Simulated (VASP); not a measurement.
# AlCu3 (Fm-3m) in VASP: a series of runs, part 3 of 3

VASP 6.6.1. Earlier steps stand in the parts before.

## (6) Single point, PBE

The input, INCAR:

```
  PREC = Accurate
  ENCUT = 450
  EDIFF = 1E-5
  ISMEAR = 0
  SIGMA = 0.1
  LREAL = F
  LASPH = T
  NELM = 100
  ALGO = Normal
  ISIF = 2
  LWAVE = F
  LCHARG = F
  GGA = PE
  NBANDS = 26
  ADDGRID = F
```

The input, KPOINTS:

```
Automatic mesh
0
Gamma
  4 4 4
```

The input, POSCAR:

```
AlCu3
1.0
    0.0000000000      2.8880109880      2.8880109880
    2.8880109880      0.0000000000      2.8880109880
    2.8880109880      2.8880109880      0.0000000000
Cu Al
3 1
Direct
    0.7356810000      0.7300070000      0.7614400000
    0.2731870000      0.2520390000      0.2306780000
    0.5098200000      0.5036970000      0.4975940000
   -0.0032560000      0.0106290000     -0.0174080000
```

Potentials or basis: VASP PAW PBE potentials, release 64 (Cu, Al).

Started as:

```console
cat potpaw_PBE.64/Cu/POTCAR potpaw_PBE.64/Al/POTCAR > POTCAR
mpirun -np 1 vasp_std > vasp.out
```

OUTCAR:

```text
PREC = Accurate
   ENCUT = 450
   EDIFF = 1E-5
   ISMEAR = 0
   LREAL = F
   LASPH = T
   NELM = 100
   ISIF = 2
   GGA = PE

 Found     36 irreducible k-points:

 Following reciprocal coordinates:
            Coordinates               Weight
  0.000000  0.000000  0.000000      1.000000
  0.250000  0.000000  0.000000      2.000000
  0.000000  0.250000  0.000000      2.000000
  0.000000  0.000000  0.250000      2.000000
  0.250000  0.250000  0.250000      2.000000
  0.500000  0.000000  0.000000      1.000000
   k-points           NKPTS =     36   k-points in BZ     NKDIM =     36   number of bands    NBANDS=     26
   number of dos      NEDOS =    301   number of ions     NIONS =      4
   total plane-waves  NPLWV =  21952
   dimension x,y,z NGX =    28 NGY =   28 NGZ =   28
   dimension x,y,z NGXF=    56 NGYF=   56 NGZF=   56
   ions per type =               3   1
   NGX,Y,Z   is equivalent  to a cutoff of  11.40, 11.40, 11.40 a.u.
   NGXF,Y,Z  is equivalent  to a cutoff of  22.79, 22.79, 22.79 a.u.
 SYSTEM =  unknown system
   PREC   = accura    normal or accurate (medium, high low for compatibility)
   ISTART =      0    job   : 0-new  1-cont  2-samecut
   ICHARG =      2    charge: 1-file 2-atom 10-const
   ISPIN  =      1    spin polarized calculation?
   LNONCOLLINEAR =      F non collinear calculations
   LSORBIT =      F    spin-orbit coupling
   LASPH  =      T    aspherical Exc in radial PAW
   ENCUT  =  450.0 eV  33.07 Ry    5.75 a.u.   7.06  7.06  7.06*2*pi/ulx,y,z
   NELM   =    100;   NELMIN=  2; NELMDL= -5     # of ELM steps
   EDIFF  = 0.1E-04   stopping-criterion for ELM
   LREAL  =      F    real-space projection
   EDIFFG = 0.1E-03   stopping-criterion for IOM
   NSW    =      0    number of steps for IOM
   IBRION =     -1    ionic relax: 0-MD 1-quasi-New 2-CG
   NFREE  =      0    steps in history (QN), initial steepest desc. (CG)
   ISIF   =      2    stress and relaxation
   ISYM   =      2    0-nonsym 1-usesym 2-fastsym
   POTIM  = 0.5000    time-step for ionic-motion
   TEBEG  =    0.0;   TEEND  =   0.0 temperature during run
   PSTRESS=    0.0 pullay stress
   NELECT =      36.0000    total number of electrons
   NUPDOWN=      -1.0000    fix difference up-down
   EMIN   =  10.00;   EMAX   =-10.00  energy-range for DOS
   EFERMI =   0.00;   METHOD = LEGACY
   ISMEAR =     0;   SIGMA  =   0.10  broadening in eV -4-tet -1-fermi 0-gaus
   EFERMI_NEDOS =   21; number of points for ismear=-14 and -15
   IALGO  =     38    algorithm
   IMIX   =      4    mixing-type and parameters
     AMIX     =   0.40;   BMIX     =  1.00
     AMIX_MAG =   1.60;   BMIX_MAG =  1.00
  volume/ion in A,a.u.               =      12.04        81.28
  Fermi-wavevector in a.u.,A,eV,Ry     =   1.485594  2.807366 30.027919  2.206990
  Thomas-Fermi vector in A             =   2.598986
   LORBIT       =      0    0 simple, 1 ext, 2 COOP (PROOUT), +10 PAW based schemes
   GGA     = PE    functional components
   LHFCALC =     F    Hartree Fock is set to
   AEXX    =    0.0000 exact exchange contribution
   IVDW    =     0    specifies the selected vdW correction
   LEPSILON=     F    determine dielectric tensor
   LRPA    =     F    only Hartree local field effects (RPA)
 non-spin polarized calculation
 Gauss-broadening in eV      SIGMA  =   0.10
  energy-cutoff  :      450.00
  volume of cell :       48.18
 maximum number of plane-waves:      1056
   NGX = 15   NGY = 15   NGZ = 15

 number of electron      36.0000004 magnetization

 Free energy of the ion-electron system (eV)
  ---------------------------------------------------
  ext. energy  EPLUGINS =         0.00000000
  ---------------------------------------------------
  free energy    TOTEN  =       -15.44903724 eV

  energy without entropy =      -15.43296631  energy(sigma->0) =      -15.44100178

 E-fermi :   8.5232     XC(G=0): -12.3193

 val. band max:        8.5217782463   @ k =   0.2500  -0.2500  -0.2500
 cond. band min:       8.5238868923   @ k =  -0.2500   0.2500  -0.2500
 fundamental gap:      0.0021086459
 Fermi energy:         8.5231902603

 k-point     1 :       0.0000    0.0000    0.0000
  band No.  band energies     occupation
      1      -1.9255      2.00000
      2       3.9164      2.00000
      3       3.9642      2.00000
      4       4.0388      2.00000
      5       4.0682      2.00000
      6       4.1039      2.00000
[... 18 lines left out ...]
     25      15.4290      0.00000
     26      15.6662      0.00000

 k-point     2 :       0.2500    0.0000    0.0000
  band No.  band energies     occupation
      1      -1.0708      2.00000
      2       3.6070      2.00000
      3       3.9507      2.00000
      4       3.9667      2.00000
      5       4.3637      2.00000
      6       4.4368      2.00000
[... 108 lines left out ...]
 k-point     6 :       0.5000    0.0000    0.0000
  band No.  band energies     occupation
      1       1.1369      2.00000
      2       1.4187      2.00000
      3       4.0739      2.00000
      4       4.0930      2.00000
      5       4.6345      2.00000
      6       4.6952      2.00000
[... 18 lines left out ...]
     25      19.4243      0.00000
     26      20.6221      0.00000

 [... further k-points ...]
[... 5 lines left out ...]
  --------------------------------------------------------------------------------------
  -------------------------------------------------------------------------------------
  Total        2.2402730      2.2264922      2.0888913      0.0599983     -0.0216954      0.0515985
  in kB       74.5049303     74.0466188     69.4704178      1.9953677     -0.7215268      1.7160161
  external PRESSURE =      72.6739890 kB  Pullay stress =       0.0000000 kB

 VOLUME and BASIS-vectors are now :
 -----------------------------------------------------------------------------
  energy-cutoff  :      450.00
  volume of cell :       48.18
      direct lattice vectors                 reciprocal lattice vectors
     0.000000000  2.888010988  2.888010988    -0.173129535  0.173129535  0.173129535
     2.888010988  0.000000000  2.888010988     0.173129535 -0.173129535  0.173129535
     2.888010988  2.888010988  0.000000000     0.173129535  0.173129535 -0.173129535

 POSITION                                       TOTAL-FORCE (eV/Angst)
 -----------------------------------------------------------------------------------
      4.30732      4.32370      4.23292         0.243842     -0.052272      0.842846
      1.39409      1.45517      1.51686         0.309653     -0.201804     -0.309874
      2.89174      2.90942      2.92705        -0.329479     -0.256646     -0.327289
      2.86843      5.71634      2.90930        -0.224016      0.510721     -0.205683
 -----------------------------------------------------------------------------------
    total drift:                               -0.001511     -0.001081      0.001560

  FREE ENERGIE OF THE ION-ELECTRON SYSTEM (eV)
  ---------------------------------------------------
  free  energy   TOTEN  =       -15.4490372443 eV

  energy  without entropy=      -15.4329663113  energy(sigma->0) =      -15.44100178
```

stdout:

```text
POSCAR found type information on POSCAR CuAl
 POSCAR found :  2 types and       4 ions
 scaLAPACK will be used
 LDA part: xc-table for (Slater+PW92), standard interpolation
 POSCAR, INCAR and KPOINTS ok, starting setup
 FFT: planning ... GRIDC
 FFT: planning ... GRID_SOFT
 FFT: planning ... GRID
 WAVECAR not read
 entering main loop
```

Run time: 31 s. Hardware: 1 thread of Intel Xeon Platinum 8259CL at 2.50GHz (Skylake/Cascade Lake), shared host; peak memory 0.17 GiB.

The run converged, but some of its settings lie outside the range that counts as converged, so its numbers aren't taken as properties of the crystal.

What came out:

* Free energy: -15.4490 eV
* Pressure: 7.3 GPa
* Largest force: 0.879 eV/Å
* Band gap on the k mesh: none (metal or under the smearing width)

Caveat: the k mesh is coarse (spacing up to 0.47 Å⁻¹), so the values aren't converged.
